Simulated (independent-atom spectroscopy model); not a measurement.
**KPb₂: neutron scattering length density**

Material: KPb₂, density 7.288 g/cm³ (from a cell in the Crystallography Open Database). Calculated from tabulated bound coherent scattering lengths (real part) and cross sections, with absorption scaled as 1/v; nuclear scattering only.

Wavelength 2.36 Å.

* Scattering length density: 2.17 × 10⁻⁶ Å⁻²
* Critical q: 0.0105 Å⁻¹
* Absorption coefficient: 0.0310 cm⁻¹
* Incoherent coefficient: 0.00267 cm⁻¹
* N × coherent cross section (no crystal structure): 0.231 cm⁻¹
* 1/e length, absorption and incoherent: 297 mm
* X-ray scattering length density at Cu Kα (rₑNΣf₁, Henke): 48.0 × 10⁻⁶ Å⁻²
